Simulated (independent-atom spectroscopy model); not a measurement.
Simulated ion backscattering from a thin film (Rutherford cross sections with L'Ecuyer screening, mean atomic weights, no energy loss or resonances); ideal resolution, and atoms about as light as the ion give no peak. Conditions: 0.1 MeV ¹H ions, scattering angle 150°.

**Question.** Which composition gives this spectrum?

```csv
energy (keV),relative intensity
97.0,6.6
98.1,100.0
```

In this model the signal per atom, relative to the largest, is 0.464 for the peak at 97.0, 1.00 for the peak at 98.1.

A. SbPt₇
B. SbPt₃
C. SbPt
D. Sb₂Pt₃

**Answer.** A. Assignments: 97.0 Sb, 98.1 Pt. Intensity over signal per atom gives Sb 6.6/0.464 ≈ 14, Pt 100.0/1.00 ≈ 100, in the ratio 1 : 7.
